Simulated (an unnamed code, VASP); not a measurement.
# Mg36O35 (V_O) in two plane-wave programs, part 2 of 2

One calculation is typed for both programs; each brings its own data sets. How far apart do they land? The cell is taken from a series of runs on this material, whose earlier steps may have relaxed, scaled, displaced or heated it; both programs get it as it stands.

VASP 6.6.1 and the unnamed code.

So far. Step 2 (VASP: single point, PBE0 form with 30 % exact exchange): The run ends at a pressure of -2.26 GPa, with forces up to 0.089 eV/Å.

### 3. The unnamed code: single point, PBE0 form with 30 % exact exchange

Level of this step: the unnamed code beside VASP: Kohn-Sham DFT, plane waves, PBE0 form with 30 % exact exchange (unnamed code).

The unnamed code runs on its PAW soft_1 files.

The same cell, functional and mesh now go to the unnamed code.

File input.yaml:

```yaml
crystal:
  checkpoint: "../q0.relax.run"
  host: checkpoint
basis:
  ecutwfc: 420
  xc_grid: 2
hamiltonian:
  xc: { preset: pbe0, exx: 0.3 }
  pseudopotentials: { kind: paw, paw: { folder: soft_1 } }
kpoints:
  mp_grid: { grid: [1, 1, 1] }
scf:
  occupations: { method: fixed }
  max_iter: 100
output:
  forces: true
  charged_corrections:
    epsilon: 3.24
    static_epsilon: 10.37
    defect_position: [0.5, 0.5, 0.625]
  eigenvalues: true
  eigenstates: { localisation: true }
checkpoint:
  read: "../q0.relax.run"
  write: "../q0.a30.run"
  compress: false
  write_wavefunctions: false
  write_every: 100000
```

Run with:

```bash
> dft run input.yaml --threads 32 --pin off --max-ram 84787MiB --backend cuda --events-out ev --progress --plain --runs-dir out --max-vram 78GiB
```

Numbers of over 12 decimals in the logs are rounded to 6 here.

Output:

```text
Warning: checkpoint.read: hamiltonian.xc differs: saved pbesol, current {"exchange":"pbe","correlation":"pbe","exx":{"coeff":0.3,"omega":null}}; the SCF iterates under this deck's functional from the saved state
crystal.checkpoint: the structure is that of <dir>, a `relax` run, at its step 5: its result, under pbesol at a charge of 0 e; 71 atoms read, 0 with a starting moment; this deck's functional is {"exchange":"pbe","correlation":"pbe","exx":{"coeff":0.3,"omega":null}}; crystal.structure_sha256 for this input is
Engine: dft, aarch64-unknown-linux-gnu
Pseudopotentials: kind: paw
Pseudopotential: Mg, paw, valence charge 10, recommended cutoff 420 eV (normal), soft_1/Mg.paw
Pseudopotential: O, paw, valence charge 6, recommended cutoff 420 eV (normal), soft_1/O.paw
Functional definition: unnamed
  parameter a_1 = 0.3
  exchange = (1 - a_1)*pbe_x + a_1*exact_x
  correlation = pbe_c
davidson cushion auto → on  (no smearing: the cushion is to keep the highest requested band from converging to the state above it; pin scf.eigensolver.cushion to override)
device memory: the entry about to start is reckoned to put 3.0 GiB on a device that reports 172.6 GiB free (of which the cap on the GPU budget leaves the run 78.0 GiB)
GPU FFT provider: cuFFT
GPU libraries: cuBLAS 13.8.1, cuFFT 12.4.0, cuSOLVER 12.3.2
GPU matrix products: emulated (plane waves: as basis.precision tells), large ones in fixed point in workspaces of 1.00 GiB
Crystal: 71 atoms, lattice volume = 673.897 Å³
Basis set: ecut = 420 eV, 13123 PW (Γ), exchange–correlation on 120×120×160 points (8 copies of the dense FFT grid, shifted against one another)
Bands: 356, of which v1, the nominal top of the filled ones, is band 285 counted from 1 (284 counted from 0)
Symmetry: 1 space group operations
Space group: P1 (ITA 1), of the structure as read, at distance tolerance 8.8e-5 Å
k-points: 1
Non-local potential: Mg, projectors of the file, l = 0: 3, l = 1: 2, l = 2: 1
Non-local potential: O, projectors of the file, l = 0: 2, l = 1: 2, l = 2: 1
PAW form: soft (Blöchl's): semilocal exchange-correlation on the pseudo side does not see the compensation charge
PAW frozen core: Mg, regenerated for the run's functional, and the local potential with it (the file was generated under x = pbe(κ = 0.804, μ = 0.219515), c = pbe(β = 0.066725))
PAW frozen core: O, regenerated for the run's functional, and the local potential with it (the file was generated under x = pbe(κ = 0.804, μ = 0.219515), c = pbe(β = 0.066725))
PAW one-centre angular grid: Mg, 110 points (default); XC on 64 Gauss nodes
PAW one-centre angular grid: O, 110 points (default); XC on 64 Gauss nodes
Initial density: read from a saved state, or passed on in memory by an earlier SCF of this step, an earlier step, the calling program or the single point that the run made first
Initial wavefunctions: pseudopotential atomic-orbital guess
GPU buffer pool allocated for 288000 grid points (all kernels)
GPU transforms: local potential and band sums: pruned to the plane-wave sphere, on 60×60×80
Functional: x = pbe(κ = 0.804, μ = 0.219515), c = pbe(β = 0.066725), warm-up for x = 0.7 pbe(κ = 0.804, μ = 0.219515) + 0.3 exact, c = pbe(β = 0.066725)
iter 1 solved again at ethr=2.34e-4 eV; its pass at ethr=1.00e-1 eV (dr2=1.33e0 eV) is discarded
SCF iter   1: F=—  HF=-89216.519474 eV  |Δ(HF+E_count)|=         —  Δρ=1.57e-2  dr2=1.31e0  Hψ=2447
preconditioner: auto → none  [insulator: Δε(μ)=2.864 eV  Ē_g=15.793 eV  n_scr=214 (ndim 8)  ℏωp=24.0 eV  f_vac=0.000]
SCF iter   2: F=—  HF=-89216.215273 eV  |Δ(HF+E_count)|=   3.04e-1  Δρ=7.73e-3  dr2=2.56e-1  Hψ=985
iter 3 solved again at ethr=5.83e-7 eV; its pass at ethr=4.50e-5 eV (dr2=3.32e-3 eV) is discarded
SCF iter   3: F=—  HF=-89216.138587 eV  |Δ(HF+E_count)|=   7.67e-2  Δρ=1.01e-3  dr2=3.33e-3  Hψ=1726
SCF iter   4: F=-89216.137775 eV  HF=-89216.138117 eV  |Δ(HF+E_count)|=   4.70e-4  Δρ=3.06e-4  dr2=6.08e-4  Hψ=991
SCF 1 stopped early in 4 iterations: F = -89216.137775 eV  dr2 = 6.08e-4
  greatest PAW one-centre occupation: 1.000 electrons in one spin orbital (limit 2), on the Mg atom at site 20 (counted from 0), in its partial waves of l = 0
device memory: the entry about to start is reckoned to put 3.8 GiB (of the 4.0 GiB reckoned in all, the device holds 0.1 GiB already) on a device that reports 172.5 GiB free (of which the cap on the GPU budget leaves the run 77.9 GiB)
GPU FFT provider: cuFFT
GPU libraries: cuBLAS 13.8.1, cuFFT 12.4.0, cuSOLVER 12.3.2
GPU matrix products: emulated (plane waves: as basis.precision tells), large ones in fixed point in workspaces of 1.00 GiB
Initial density: handed on by an earlier stage of this run
Initial wavefunctions: those handed on with the density
GPU buffer pool allocated for 288000 grid points (all kernels)
GPU transforms: local potential and band sums: pruned to the plane-wave sphere, on 60×60×80
Functional: x = 0.7 pbe(κ = 0.804, μ = 0.219515) + 0.3 exact, c = pbe(β = 0.066725)
Exchange kernel: α = 0.3000, full range, Wigner–Seitz truncation, v(0) = 2647.6200 eV·Å³, q-mesh 1×1×1, nearest image of the exchange supercell L = 8.94 Å, pair-density grid 36×36×48, without the augmentation charges, whose exchange is taken in its separable form (sized by the pseudopotential files, 50×50×72 at the most), smooth part of the exact exchange by density-matrix convolution of real orbitals (pair densities
Frozen-core exchange: fock
SCF iter   1: F=—  HF=-89236.453464 eV  |Δ(HF+E_count)|=         —  Δρ=9.06e-3  dr2=2.84e-1  Hψ=1707
preconditioner: auto → none  [insulator: Δε(μ)=4.919 eV  Ē_g=19.537 eV  n_scr=214 (ndim 8)  ℏωp=24.0 eV  f_vac=0.000]
SCF iter   2: F=—  HF=-89236.330814 eV  |Δ(HF+E_count)|=   1.23e-1  Δρ=3.66e-3  dr2=7.23e-2  Hψ=1143
SCF iter   3: F=—  HF=-89236.311974 eV  |Δ(HF+E_count)|=   1.88e-2  Δρ=6.60e-4  dr2=3.67e-2  Hψ=1140
SCF iter   4: F=—  HF=-89236.568305 eV  |Δ(HF+E_count)|=   2.56e-1  Δρ=1.14e-3  dr2=7.91e-3  Hψ=1424
SCF iter   5: F=—  HF=-89236.565854 eV  |Δ(HF+E_count)|=   2.45e-3  Δρ=1.37e-4  dr2=1.03e-3  Hψ=1137
SCF iter   6: F=—  HF=-89236.571201 eV  |Δ(HF+E_count)|=   5.35e-3  Δρ=2.35e-4  dr2=4.14e-4  Hψ=1347
SCF iter   7: F=-89236.571095 eV  HF=-89236.571098 eV  |Δ(HF+E_count)|=   1.04e-4  Δρ=2.61e-5  dr2=5.02e-5  Hψ=1049
SCF 2 stopped early in 7 iterations: F = -89236.571095 eV  dr2 = 5.02e-5
  Residual-converged pass: ⟨swp⟩=4.0  Hψ=1011  notcnv=0  max |occ|·‖R‖ = 6.3e-6 eV (tolerance 6.7e-6 eV)  dr2=5.02e-5  dr2_onsite=3.61e-7  max |Δocc| = 0.0e0
  greatest PAW one-centre occupation: 1.000 electrons in one spin orbital (limit 2), on the Mg atom at site 14 (counted from 0), in its partial waves of l = 0
hybrid outer 1: dexx = +2.802e-1 eV, tail = 1.66e-3 eV
GPU FFT provider: cuFFT
GPU libraries: cuBLAS 13.8.1, cuFFT 12.4.0, cuSOLVER 12.3.2
GPU matrix products: emulated (plane waves: as basis.precision tells), large ones in fixed point in workspaces of 1.00 GiB
GPU buffer pool allocated for 288000 grid points (all kernels)
GPU transforms: local potential and band sums: pruned to the plane-wave sphere, on 60×60×80
Exchange kernel: α = 0.3000, full range, Wigner–Seitz truncation, v(0) = 2647.6200 eV·Å³, q-mesh 1×1×1, nearest image of the exchange supercell L = 8.94 Å, pair-density grid 36×36×48, without the augmentation charges, whose exchange is taken in its separable form (sized by the pseudopotential files, 50×50×72 at the most), smooth part of the exact exchange by density-matrix convolution of real orbitals (pair densities
Frozen-core exchange: fock
SCF iter   1: F=—  HF=-89236.569511 eV  |Δ(HF+E_count)|=         —  Δρ=6.42e-5  dr2=2.60e-5  Hψ=806
preconditioner: auto → none  [insulator: Δε(μ)=5.012 eV  Ē_g=19.531 eV  n_scr=214 (ndim 8)  ℏωp=24.0 eV  f_vac=0.000]
SCF iter   2: F=—  HF=-89236.569518 eV  |Δ(HF+E_count)|=   6.75e-6  Δρ=2.97e-5  dr2=4.61e-6  Hψ=1244
SCF iter   3: F=—  HF=-89236.569530 eV  |Δ(HF+E_count)|=   1.21e-5  Δρ=1.76e-5  dr2=1.49e-6  Hψ=1162
SCF iter   4: F=—  HF=-89236.569529 eV  |Δ(HF+E_count)|=   1.77e-7  Δρ=6.10e-6  dr2=1.44e-7  Hψ=973
SCF iter   5: F=—  HF=-89236.569530 eV  |Δ(HF+E_count)|=   3.38e-7  Δρ=3.60e-6  dr2=7.56e-8 sched 1.28e-11)  Hψ=1081
SCF iter   6: F=-89236.569530 eV  HF=-89236.569530 eV  |Δ(HF+E_count)|=   2.03e-8  Δρ=1.00e-6  dr2=8.22e-9 sched 1.15e-11)  Hψ=929
SCF 3 converged in 6 iterations: F = -89236.569530 eV  dr2 = 8.22e-9
  Residual-converged pass: ⟨swp⟩=3.0  Hψ=746  notcnv=0  max |occ|·‖R‖ = 2.5e-6 eV (tolerance 2.6e-6 eV)  dr2=8.22e-9  dr2_onsite=2.73e-10  max |Δocc| = 0.0e0
hybrid outer 2: dexx = +1.539e-5 eV, tail = 5.55e-7 eV, Δε = 2.76e-3 eV (about 9.14e-5 eV left of the loop's levels), ΔF = 3.06e-3 eV/Å (tail 7.15e-4)
the search or the solves at the SCF's close seem to have found levels that the self-consistency loop had missed (the run counts 1). By its estimate they hold under 1e-12 electrons; where the run keeps them, the occupations were computed again with them
hybrid SCF converged: 2 outer / 13 inner (+4 warm-up), last move |dexx| = 1.54e-5 eV, tail = 5.55e-7 eV
Stability not checked: this state was not tested for a lower state beside it, because the functional holds exact exchange (a hybrid, or Hartree-Fock), whose exchange loop this test does not read (fock_operator; see scf.lower_state_search)
Free energy (F): -89236.569532 eV
Frozen-core exchange: fock
Harris-Foulkes:  -89236.569532 eV  (|F-HF|=3.51e-9)
Internal energy: -89236.569532 eV  (E = F + TS)
E sigma→0 (E₀):  -89236.569532 eV
Fermi energy:    9.079361 eV
--- Per-component energies (eV) ---
  E_band       = -12967.389248
  E_kinetic    = 8641.256093
  E_local      = -61371.379344  (includes V_loc(G=0)·N_el)
  E_nonlocal   = 8757.107171
  E_hartree    = 20478.389485
  E_xc         = -2583.589979
  E_vxc        = -3308.815181  (∫ρ·V_xc dr)
  E_exx        = -3352.247862  (= α·E_x^exact, valence–valence)
  E_paw        = -14146.277609  (= ΣΔE_a)
  E_vpaw       = 62.125790  (= ΣTr[D̂ρ^β])
  E_aug_tail   = 0.024968  (compensation charges beyond the density's cutoff)
  E_ewald      = -45657.302794
  E_core_change = -2.549631  (= ΣΔE_core)
  E_smearing   = -0.000000  (= −TS)
  E_closure    = -0.000031  (closes the sum)
  Σ components = -89236.569532   (vs F -89236.569532, Δ=-1.46e-11)
--- Forces (eV/Å), atoms counted from 1 ---
  atom   1  Mg    -0.00159421    -0.00161514    -0.00077576
  atom   2  O      0.00044612     0.00047355    -0.00432698
  atom   3  Mg     0.00144906     0.00178673     0.00049327
  atom   4  O     -0.00459586    -0.00415969     0.00564843
  atom   5  Mg     0.01379647     0.01388509     0.00092511
  atom   6  O      0.00124581     0.00149094     0.00018410
  [... 65 more lines of this table ...]
  max |Σ_I F_I| component: 1.75e-5 eV/Å
--- Band table (eV) ---
  k-point 0: bands = ["-71.6083", "-71.6078", "-71.6003", "-71.5994", "-71.5994", "-71.5981", "-71.5844", "-71.5825", "-71.5780", "-71.5776", "-71.5743", "-71.5739", "-71.5730", "-71.5727", "-71.5725"
```

Run time: 5.3 s. Hardware: 1 × NVIDIA GB200 (shared by up to 2 runs) with 32 threads of Arm Neoverse V2, shared host; peak memory 1.5 GiB.

### 4. Comparison

Known differences besides the potentials themselves: exact exchange at q = 0 is treated differently, which shows on coarse meshes; VASP keeps PBE cores, the unnamed code makes them for the functional; fixed occupations in the unnamed code, narrow Gaussian smearing in VASP; the data sets hold 570 valence electrons in the unnamed code (on its PAW soft_1 files) and 282 in VASP; the cutoff is 420 eV in the unnamed code and 520 eV in VASP (PREC = Accurate, projectors in real space); VASP takes a coarser grid for exact exchange (PRECFOCK = Fast). Total energies have different zeros and are not compared.

The two programs side by side:

```
              quantity  unnamed  VASP  difference
gap on the k mesh (eV)   5.010  5.106      -0.096
```

The largest component of a force difference here is 7 meV/Å. A gap on the mesh is an upper bound, since the band edges may lie between its points.

### 5. Outcome

```
difference in gap on the k mesh (single point, PBE0 form with 30 % exact exchange) : -0.096 eV
```

**Reading.** The difference in gap on the k mesh is -0.096 eV (single point, PBE0 form with 30 % exact exchange), beyond the 0.08 eV picked in this series as the mark of a large difference. The data sets hold unlike numbers of valence electrons (570 in the unnamed code and 282 in VASP), so part of the differences may come from the potentials. What causes the difference of the single point, PBE0 form with 30 % exact exchange pair stays open here. How closely two codes agree says nothing of how well the functional describes the real material.

[Lines on the potential files, build, host, timing and source positions are cut from VASP's logs without a mark.]

[Logs are printed without paths, hosts, clocks, repeated set-up lines and the standing remarks that a program may print on its own settings, such as how far it seeks lower states.]

[Hosts, paths, dates, database ids (printed as entryN), source tags and the programs' standing remarks are cut or masked in the printed files.]

[VASP runs that did not converge can be left out without a line of their own.]
